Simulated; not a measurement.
# HfS2 (P-3m1): a series of runs, part 2 of 2

Earlier steps stand in the parts before.

**3. Phonons, PBE**

input.yaml

```yaml
crystal:
  lattice:
    - [3.63966418, 0.0, 0.0]
    - [-1.81983209, 3.1520416411, 0.0]
    - [0.0, 0.0, 6.05556247]
  atoms:
    - { symbol: Hf, position: [0.0, 0.0, 0.0] }
    - { symbol: S, position: [0.3333333333, 0.6666666667, 0.23604795] }
    - { symbol: S, position: [0.6666666667, 0.3333333333, 0.76395205] }
hamiltonian:
  xc: pbe
  pseudopotentials: { kind: paw }
kpoints:
  mp_grid: { grid: [6, 6, 4] }
scf:
  occupations: { method: fixed }
phonons:
  method: dfpt
  dielectric: true
  rigid_motions: translations
```

Potentials or basis: built-in PAW.

Command:

```sh
$ dft run input.yaml --threads 2 --pin off --max-ram 5632MiB --backend cpu --events-out ev --progress --plain --runs-dir out
```

Log:

```text
Warning: RAYON_NUM_THREADS=2 ignored (pool sized by the plan → 2); use --threads N
Engine: dft, x86_64-unknown-linux-gnu
Pseudopotentials: kind: paw
Pseudopotential: Hf, paw, valence charge 26, recommended cutoff 420 eV (normal), Hf.paw
Pseudopotential: S, paw, valence charge 6, recommended cutoff 420 eV (normal), S.paw
Functional definition: PBE
  parameter kappa = 0.804
  parameter beta = 0.06672455060314922
  exchange = pbe_x(kappa = kappa, mu = beta*pi^2/3)
  correlation = pbe_c(beta = beta)
Crystal: 3 atoms, lattice volume = 69.472 Å³
Basis set: ecut = 420 eV, 1317 PW (Γ), exchange–correlation on 50×50×90 points (8 copies of the dense FFT grid, shifted against one another)
Bands: 23, of which v1, the nominal top of the filled ones, is band 19 counted from 1 (18 counted from 0)
Symmetry: 12 space group operations
k-points: 47 of 144 (irreducible under 2 space group operations, time reversal used)
Non-local potential: Hf, projectors of the file, l = 0: 3, l = 1: 2, l = 2: 2, l = 3: 3
Non-local potential: S, projectors of the file, l = 0: 2, l = 1: 2, l = 2: 2
PAW form: soft (Blöchl's): semilocal exchange-correlation on the pseudo side does not see the compensation charge
PAW one-centre angular grid: Hf, 590 points (default); XC on 64 Gauss nodes
PAW one-centre angular grid: S, 110 points (default); XC on 64 Gauss nodes
Initial density: superposition of atomic densities (neutral atoms: chi_scale 0, normalization atom), corrected by the library's trained network
Initial wavefunctions: pseudopotential atomic-orbital guess
Functional: x = pbe(κ = 0.804, μ = 0.2195149727645171), c = pbe(β = 0.06672455060314922)
SCF iter   1: F=—  HF=-17530.178533 eV  |F-HF|=—  |Δ(HF+E_count)|=         —  Δρ=1.34e-3  dr2=6.15e-4  ethr=1.77e-3  ⟨swp⟩=4.9  Hψ=4111  notcnv=0  defer=88
preconditioner: auto → Resta (q_TF=auto, 2.467 Å⁻¹)  ε∞=5.3  [insulator: Δε(μ)=1.210 eV  Ē_g=11.732 eV  n_scr=22 (ndim 8)  ℏωp=24.4 eV  f_vac=0.109  ε∞_Penn≈5.3]
SCF iter   2: F=—  HF=-17530.177980 eV  |F-HF|=—  |Δ(HF+E_count)|=   5.53e-4  Δρ=8.08e-4  dr2=2.57e-4  ethr=1.62e-6  ⟨swp⟩=2.8  Hψ=2482  notcnv=0  defer=91
SCF iter   3: F=—  HF=-17530.178340 eV  |F-HF|=—  |Δ(HF+E_count)|=   3.60e-4  Δρ=1.83e-4  dr2=6.60e-5  ethr=6.75e-7  ⟨swp⟩=2.1  Hψ=1707  notcnv=0  defer=90
SCF iter   4: F=—  HF=-17530.178329 eV  |F-HF|=—  |Δ(HF+E_count)|=   1.13e-5  Δρ=9.72e-5  dr2=1.61e-5  ethr=1.74e-7  ⟨swp⟩=2.2  Hψ=1794  notcnv=0  defer=1
SCF iter   5: F=—  HF=-17530.178341 eV  |F-HF|=—  |Δ(HF+E_count)|=   1.24e-5  Δρ=6.01e-5  dr2=4.67e-6  ethr=4.23e-8  ⟨swp⟩=2.0  Hψ=1768  notcnv=0
SCF iter   6: F=—  HF=-17530.178338 eV  |F-HF|=—  |Δ(HF+E_count)|=   2.85e-6  Δρ=2.62e-5  dr2=9.93e-7  ethr=1.23e-8  ⟨swp⟩=2.0  Hψ=1883  notcnv=0
SCF iter   7: F=—  HF=-17530.178339 eV  |F-HF|=—  |Δ(HF+E_count)|=   1.31e-6  Δρ=5.88e-6  dr2=3.35e-8  ethr=2.61e-9  ⟨swp⟩=2.0  Hψ=1394  notcnv=0
SCF iter   8: F=—  HF=-17530.178339 eV  |F-HF|=—  |Δ(HF+E_count)|=   5.40e-8  Δρ=1.45e-6  dr2=2.21e-9  ethr=8.82e-11  ⟨swp⟩=2.0  Hψ=1500  notcnv=0
SCF iter   9: F=—  HF=-17530.178339 eV  |F-HF|=—  |Δ(HF+E_count)|=   4.92e-9  Δρ=4.54e-7  dr2=2.17e-10  ethr=5.83e-12  ⟨swp⟩=2.0  Hψ=1893  notcnv=0
SCF iter  10: F=-17530.178339 eV  HF=-17530.178339 eV  |F-HF|=7.28e-12  |Δ(HF+E_count)|=  1.38e-10  Δρ=7.75e-8  dr2=5.07e-12  ethr=1.00e-12  ⟨swp⟩=7.2  Hψ=6088  notcnv=0
SCF 1 converged in 10 iterations: F = -17530.178339 eV  dr2 = 5.07e-12
DFPT response loops at Γ: preconditioner auto → Resta (q_TF=auto, 2.467 Å⁻¹)  ε∞=7.0 (no band partly filled); β = 1.00, the filter's whole step (`scf.mixing.beta` (0.50) is not read by the response loops at its default; to damp them type it under 1.00, their step now; it binds the ground state too); Broyden in place of MSR1
── the response to a field inside a basis, on 14×14×8 k-points: an SCF that follows is theirs, and a resumed run solves both again ──
Bands: 20, of which v1, the nominal top of the filled ones, is band 19 counted from 1 (18 counted from 0)
k-points: 420 of 1568 (irreducible under 4 space group operations)
Initial density: handed on by an earlier stage of this run
Initial wavefunctions: pseudopotential atomic-orbital guess (no wavefunctions were taken with the density)
Eigensolver: Dense (420 Hₖ)
SCF iter   1: F=—  HF=-17530.184354 eV  |F-HF|=—  |Δ(HF+E_count)|=         —  Δρ=3.70e-4  dr2=1.40e-4  ethr=1.00e-1
preconditioner: auto → Resta (q_TF=auto, 2.467 Å⁻¹)  ε∞=6.9  [insulator: Δε(μ)=1.215 eV  Ē_g=10.056 eV  n_scr=22 (ndim 8)  ℏωp=24.4 eV  f_vac=0.110  ε∞_Penn≈6.9]
SCF iter   2: F=—  HF=-17530.184323 eV  |F-HF|=—  |Δ(HF+E_count)|=   3.12e-5  Δρ=1.68e-4  dr2=1.84e-5  ethr=3.69e-7
SCF iter   3: F=—  HF=-17530.184321 eV  |F-HF|=—  |Δ(HF+E_count)|=   2.31e-6  Δρ=5.30e-5  dr2=1.31e-6  ethr=4.83e-8
SCF iter   4: F=—  HF=-17530.184321 eV  |F-HF|=—  |Δ(HF+E_count)|=   4.17e-7  Δρ=1.24e-5  dr2=1.33e-7  ethr=3.45e-9
SCF iter   5: F=-17530.184321 eV  HF=-17530.184321 eV  |F-HF|=2.20e-9  |Δ(HF+E_count)|=   1.47e-7  Δρ=7.24e-6  dr2=3.29e-8  ethr=3.51e-10
SCF 1 converged in 5 iterations: F = -17530.184321 eV  dr2 = 3.29e-8
DFPT response loops at Γ: mixed as the last ones told, above
WARN: field response: ε∞ stands inside a basis, on 14×14×8 points; the force constants stand on the 6×6×4 k-mesh, whose period is 10.61 times the interband length at k = (0.0000, 0.0000, 0.2500), direct gap 2.079 eV, under 14: take them and everything formed from them as unconverged, and compare with a denser kpoints.mp_grid
SCF converged after 10 iterations
Free energy (F): -17530.178339 eV
Harris-Foulkes:  -17530.178339 eV  (|F-HF|=7.28e-12)
Internal energy: -17530.178339 eV  (E = F + TS)
E sigma→0 (E₀):  -17530.178339 eV
Fermi energy:    8.388511 eV
--- Per-component energies (eV) ---
  E_band       = -229.989938
  E_kinetic    = 634.570072
  E_local      = -8467.993425  (includes V_loc(G=0)·N_el)
  E_nonlocal   = -1186.856872
  E_hartree    = 3907.997547
  E_xc         = -494.165912
  E_vxc        = -440.864965  (∫ρ·V_xc dr)
  E_paw        = -8127.425318  (= ΣΔE_a)
  E_vpaw       = 1415.160177  (= ΣTr[D̂ρ^β])
  E_aug_tail   = 0.000002  (compensation charges beyond the density's cutoff)
  E_ewald      = -3796.304433
  E_smearing   = -0.000000  (= −TS)
  E_closure    = 0.000000  (closes the sum)
  Σ components = -17530.178339   (vs F -17530.178339, Δ=0.00e0)
--- Band table (eV; the first three rows and the last of 47) ---
  k-point 0: bands = ["-53.5296", "-22.2196", "-22.1036", "-22.1036", "-4.5829", "-3.6546", "-3.4874", "-3.4681", "-3.4681", "-3.4608", "-3.4608", "-3.4455", "-2.7379", "3.8728", "5.6571", "5.6571", "8.3648", "8.3885", "8.3885", "10.4378", "10.4378", "11.1214", "13.9376"]
  k-point 1: bands = ["-53.5296", "-22.2196", "-22.1036", "-22.1036", "-4.5105", "-3.6762", "-3.4874", "-3.4682", "-3.4682", "-3.4608", "-3.4608", "-3.4455", "-2.8490", "4.2459", "5.6698", "5.6698", "7.6249", "8.3439", "8.3439", "10.4229", "10.4229", "11.2922", "14.1469"]
  k-point 2: bands = ["-53.5296", "-22.2197", "-22.1036", "-22.1036", "-4.4242", "-3.7096", "-3.4874", "-3.4682", "-3.4682", "-3.4608", "-3.4608", "-3.4455", "-2.9597", "4.7677", "5.6828", "5.6828", "6.8343", "8.2998", "8.2998", "10.4080", "10.4080", "11.3755", "14.3097"]
  k-point 46: bands = ["-53.5233", "-22.2695", "-22.1824", "-22.1717", "-3.6132", "-3.5346", "-3.4772", "-3.4718", "-3.4690", "-3.4636", "-3.4521", "-3.1449", "-2.8965", "4.1041", "5.0523", "5.8605", "6.2072", "6.4490", "7.0377", "10.6268", "11.8322", "12.4595", "13.9596"]
--- Phonons (Γ-DFPT): 4 representative perturbations + reference, on 47 of 144 k-points (Σ response iterations 13) ---
  k mesh reduced under 2 symmetry operations, with k and −k counted as one. Each operation leaves every solved perturbation unchanged. A smaller set is not considered because the run solves the response to a homogeneous field
  ASR residual: 6.399e-5 → 0.000e0 eV/Å²; symmetrization residual: 7.259e-5 eV/Å²
  ASR residual per site (eV/Å²): 6.40e-5 2.10e-5 2.10e-5
  Γ frequencies (cm⁻¹): 0.00 0.00 0.00 147.38 147.38 259.45 259.45 301.25 322.10
  ε∞ (high-frequency dielectric tensor):
        9.735306    -0.000000     0.000000
       -0.000000     9.735306    -0.000000
        0.000000    -0.000000     4.558175
  ε⁰ (static dielectric tensor: ions relaxed, cell fixed):
       40.963766    -0.000000     0.000000
       -0.000000    40.963766     0.000000
        0.000000     0.000000     5.050703
  ε⁰ − ε∞ (ionic part):
       31.228460    -0.000000     0.000000
       -0.000000    31.228460     0.000000
        0.000000     0.000000     0.492528
  softest optical mode at Γ: 147.38 cm⁻¹; the repairs (sum rule, projections) moved no ω² at Γ by more than (2.39 cm⁻¹)²
  Born effective charges Z* (e; rows j = field, columns β = displacement):
    site 0:
         6.72154   -0.00000    0.00000
         0.00000    6.72154   -0.00000
         0.00000    0.00000    1.72536
    site 1:
        -3.36077    0.00000   -0.00000
         0.00000   -3.36077    0.00000
        -0.00000   -0.00000   -0.86268
    site 2:
        -3.36077    0.00000   -0.00000
        -0.00000   -3.36077    0.00000
        -0.00000   -0.00000   -0.86268
  Z* charge neutrality: 9.045e-4 e pre-enforcement
  solved inside a basis spanned on kpoints, on 14×14×8 k-points: ε∞ is read to err by 4.8e-2, Z* by 3.7e-2 e (field_mesh: kpoints solves on kpoints); Z* is corrected for what the basis lacks
  optical modes at Γ without the LO–TO term, one row a degenerate level:
      ω (cm⁻¹)  modes    IR ((D/Å)²/amu)
        147.38      2            44.1909
        259.45      2             0.0000
        301.25      1             1.4559
        322.10      1             0.0000
  optical modes at Γ + LO–TO along q̂ = [1.0000, 0.0000, 0.0000]:
      ω (cm⁻¹)  modes    IR ((D/Å)²/amu)
        147.38      1            22.0955
        259.45      2             0.0000
        301.25      1             1.4559
        302.33      1            22.0955
        322.10      1             0.0000
  optical modes at Γ + LO–TO along q̂ = [0.0000, 1.0000, 0.0000]:
      ω (cm⁻¹)  modes    IR ((D/Å)²/amu)
        147.38      1            22.0955
        259.45      2             0.0000
        301.25      1             1.4559
        302.33      1            22.0955
        322.10      1             0.0000
  optical modes at Γ + LO–TO along q̂ = [0.0000, 0.0000, 1.0000]:
      ω (cm⁻¹)  modes    IR ((D/Å)²/amu)
        147.38      2            44.1909
        259.45      2             0.0000
        317.11      1             1.4559
        322.10      1             0.0000
```

second_order_force_constants.tsv:

```text
# format = dft-second-order-force-constants/2
# a1_ang = 3.639664179985995e0 0e0 0e0
[... 47 lines left out ...]
2	0	0	0	0	0	-1.8841285466368416e0	-6.922179615954294e-23	-7.220576416346887e-16	-3.676879999458912e-23	-1.8841285466368414e0	4.793971194529547e-22	-7.220577592781536e-16	1.911706304566997e-22	-7.871456574509961e0
2	1	0	0	0	1	-3.026005229378276e0	1.8891463001895066e-22	-3.8532034049279855e-16	1.564616338539966e-22	-3.026005229378275e0	-9.999694516196601e-23	-3.8532022284933357e-16	1.8822954383428895e-22	-2.179973662870836e0
2	2	0	0	0	2	4.910133776015117e0	-1.1969283385940772e-22	1.1073779821274873e-15	-1.1969283385940748e-22	4.910133776015116e0	-3.7940017429098866e-22	1.107377982127487e-15	-3.7940017429098866e-22	1.0051430237380796e1
```

Run time: 2.3 min. Hardware: 2 threads of Intel Xeon at 2.70GHz, shared host; peak memory 2.1 GiB.

Results:

```
Free energy                                             : -17530.1783 eV
Band gap on the k mesh                                  : 1.21 eV, indirect (least direct gap 1.98 eV)
Electronic dielectric tensor (diagonal)                 : 9.74, 9.74, 4.56
Born charges (mean of the diagonal)                     : Hf +5.06; S -2.53 e
Highest phonon frequency at Γ, LO-TO splitting left out : 322 cm⁻¹
Static dielectric tensor (diagonal)                     : 40.96, 40.96, 5.05
```

Phonon frequencies in cm⁻¹ (negative: imaginary):
| q point | frequencies |
| --- | --- |
| (0.000, 0.000, 0.000) | 0 0 0 147 147 259 259 301 322 |

Electronic dielectric tensor:
```
9.74 0.00 0.00
0.00 9.74 0.00
0.00 0.00 4.56
```

Born effective charge tensors (e):
atom 1, Hf
```
6.72 0.00 0.00
0.00 6.72 0.00
0.00 0.00 1.73
```
atom 2, S
```
-3.36  0.00  0.00
 0.00 -3.36  0.00
 0.00  0.00 -0.86
```
atom 3, S
```
-3.36  0.00  0.00
 0.00 -3.36  0.00
 0.00  0.00 -0.86
```

Static dielectric tensor, electrons and zone-centre modes:
```
40.96  0.00  0.00
 0.00 40.96  0.00
 0.00  0.00  5.05
```

Caveat: spin-orbit coupling is left out, which moves the levels of the heavy elements.

**4. Born charges and dielectric tensor, PBEsol**

input.yaml: that of step 3 with these lines changed.

```diff
@@ -10,11 +10,11 @@
 hamiltonian:
-  xc: pbe
+  xc: pbesol
   pseudopotentials: { kind: paw }
 kpoints:
-  mp_grid: { grid: [6, 6, 4] }
+  mp_grid: { grid: [8, 8, 5] }
 scf:
   occupations: { method: fixed }
-phonons:
-  method: dfpt
-  dielectric: true
-  rigid_motions: translations
+output:
+  eigenvalues: true
+dielectric:
+  method: response
```

Potentials or basis: built-in PAW.

Command:

```sh
$ dft run input.yaml --threads 2 --pin off --max-ram 5632MiB --backend cpu --events-out ev --progress --plain --runs-dir out
```

Log:

```text
Warning: RAYON_NUM_THREADS=2 ignored (pool sized by the plan → 2); use --threads N
[... 4 set-up lines as earlier in the session ...]
Functional definition: PBEsol
  exchange = pbesol_x
  correlation = pbesol_c
Crystal: 3 atoms, lattice volume = 69.472 Å³
Basis set: ecut = 420 eV, 1317 PW (Γ), exchange–correlation on 50×50×90 points (8 copies of the dense FFT grid, shifted against one another)
Bands: 23, of which v1, the nominal top of the filled ones, is band 19 counted from 1 (18 counted from 0)
[... 1 set-up line as earlier in the session ...]
k-points: 93 of 320 (irreducible under 2 space group operations, time reversal used)
[... 6 set-up lines as earlier in the session ...]
[... 50 lines left out ...]
  E_ewald      = -3796.304433
  E_core_change = 1.374990  (= ΣΔE_core)
  E_smearing   = -0.000000  (= −TS)
  E_closure    = 0.000000  (closes the sum)
  Σ components = -17372.559954   (vs F -17372.559954, Δ=0.00e0)
--- Band table (eV; the first three rows and the last of 93) ---
  k-point 0: bands = ["-53.5698", "-22.2645", "-22.1510", "-22.1510", "-4.6729", "-3.7070", "-3.5370", "-3.5166", "-3.5166", "-3.5090", "-3.5090", "-3.4949", "-2.8014", "3.7330", "5.5587", "5.5587", "8.2819", "8.3149", "8.3149", "10.2835", "10.2835", "10.9620", "13.6701"]
  k-point 1: bands = ["-53.5698", "-22.2646", "-22.1510", "-22.1510", "-4.6232", "-3.7220", "-3.5370", "-3.5166", "-3.5166", "-3.5090", "-3.5090", "-3.4949", "-2.8797", "3.9855", "5.5675", "5.5675", "7.7494", "8.2834", "8.2834", "10.2730", "10.2730", "11.0954", "13.9915"]
  k-point 2: bands = ["-53.5698", "-22.2646", "-22.1510", "-22.1510", "-4.5295", "-3.7576", "-3.5370", "-3.5166", "-3.5166", "-3.5090", "-3.5090", "-3.4949", "-3.0054", "4.5218", "5.5821", "5.5821", "6.8809", "8.2332", "8.2332", "10.2558", "10.2558", "11.2031", "14.1742"]
  k-point 92: bands = ["-53.5634", "-22.3071", "-22.2340", "-22.2252", "-3.6564", "-3.6087", "-3.5264", "-3.5204", "-3.5163", "-3.5142", "-3.5007", "-3.1195", "-3.0351", "4.2160", "4.6422", "5.5952", "6.1046", "6.3977", "7.0959", "10.8626", "11.2084", "12.3260", "13.7105"]
--- Dielectric response (ions clamped): 3 representative field directions + reference, inside a basis on a mesh of 1568 k-points (Σ response iterations 15) ---
  ε∞ (high-frequency dielectric tensor):
       10.186496    -0.000000     0.000000
        0.000000    10.186496    -0.000000
        0.000000    -0.000000     4.703984
  Born effective charges Z* (e; rows j = field, columns β = displacement):
    site 0:
         6.78856   -0.00000    0.00000
         0.00000    6.78856   -0.00000
         0.00000   -0.00000    1.71819
    site 1:
        -3.39428    0.00000   -0.00000
        -0.00000   -3.39428    0.00000
        -0.00000    0.00000   -0.85910
    site 2:
        -3.39428    0.00000   -0.00000
        -0.00000   -3.39428    0.00000
        -0.00000    0.00000   -0.85910
  Z* charge neutrality: 1.706e-3 e pre-enforcement
  solved inside a basis spanned on kpoints, on 14×14×8 k-points, its susceptibility summed on 16×16×8: ε∞ is read to err by 4.0e-2, Z* by 3.4e-2 e (field_mesh: kpoints solves on kpoints); Z* is corrected for what the basis lacks
```

Wall time 2.4 min (2 threads of Intel Xeon at 2.70GHz, shared host); peak memory 1.9 GiB.

What came out:

```
Free energy                             : -17372.5600 eV
Band gap on the k mesh                  : 1.11 eV, indirect (least direct gap 1.83 eV)
Electronic dielectric tensor (diagonal) : 10.19, 10.19, 4.70
Born charges (mean of the diagonal)     : Hf +5.10; S -2.55 e
```

Levels at points of the mesh, in eV from the valence-band top:
```
            k point  band 16  band 17  band 18  band 19  band 20  band 21  band 22  band 23
 (0.00, 0.00, 0.00)    -2.78    -0.06    -0.03    -0.03     1.94     1.94     2.62     5.33
(0.00, -0.50, 0.00)    -2.47    -2.43    -1.77    -1.25     1.24     3.99     3.99     6.26
(-0.50, 0.00, 0.00)    -2.47    -2.43    -1.77    -1.25     1.24     3.99     3.99     6.26
```

Electronic dielectric tensor:
```
10.19  0.00  0.00
 0.00 10.19  0.00
 0.00  0.00  4.70
```

Born effective charge tensors (e):
atom 1, Hf
```
6.79 0.00 0.00
0.00 6.79 0.00
0.00 0.00 1.72
```
atom 2, S
```
-3.39  0.00  0.00
 0.00 -3.39  0.00
 0.00  0.00 -0.86
```
atom 3, S
```
-3.39  0.00  0.00
 0.00 -3.39  0.00
 0.00  0.00 -0.86
```

Caveat: odd divisions of the mesh miss points on the zone boundary, where band edges often lie, so the gap on the mesh can be too wide; spin-orbit coupling is left out, which moves the levels of the heavy elements; the PAW data sets come from PBE, with cores solved anew for the run's functional, which leaves a small shift of forces and pressure.

**5. Overview**

| task | level | k mesh | gap on the mesh (eV) |
| --- | --- | --- | --- |
| Born charges and dielectric tensor | LDA | 8 × 8 × 5 | 1.04 |
| phonons | PBE | 6 × 6 × 4 | 1.21 |
| Born charges and dielectric tensor | PBEsol | 8 × 8 × 5 | 1.11 |

Alike in all rows: potentials or basis built-in PAW; no spin polarisation; cell as given; cutoff (eV) 420; smearing fixed.

On the cell as given the gap runs from 1.04 eV (LDA) to 1.21 eV (PBE); the meshes differ, which moves gaps too.

Caveats: spin-orbit coupling is left out, which moves the levels of the heavy elements; odd divisions of the mesh miss points on the zone boundary, where band edges often lie, so the gap on the mesh can be too wide (some runs); the PAW data sets come from PBE, with cores solved anew for the run's functional, which leaves a small shift of forces and pressure (some runs).

Absolute energies hang on the potentials; compare differences alone.

**6. Against experiment**

Step 2. The gap isn't set beside the measured one, since this odd mesh misses points on the zone boundary.

Step 3. Against the measured gap of HfS2, 1.96 eV (indirect; quoted in “Stress-Tuned Optical Transitions in Layered 1T-MX2 (M=Hf, Zr, Sn; X=S, Se) Crystals”, 2022, pmc:9565717), the calculated 1.21 eV is off by -0.75 eV. Spin-orbit coupling on Hf is left out. The value is that of PBE on a finite k mesh, which can miss the band edges, without temperature or zero-point motion. Semilocal functionals fall short of measured gaps as a rule. The cell is a database's relaxed one, not the measured one, which moves gaps too.

Step 4. The gap isn't set beside the measured one, since this odd mesh misses points on the zone boundary.
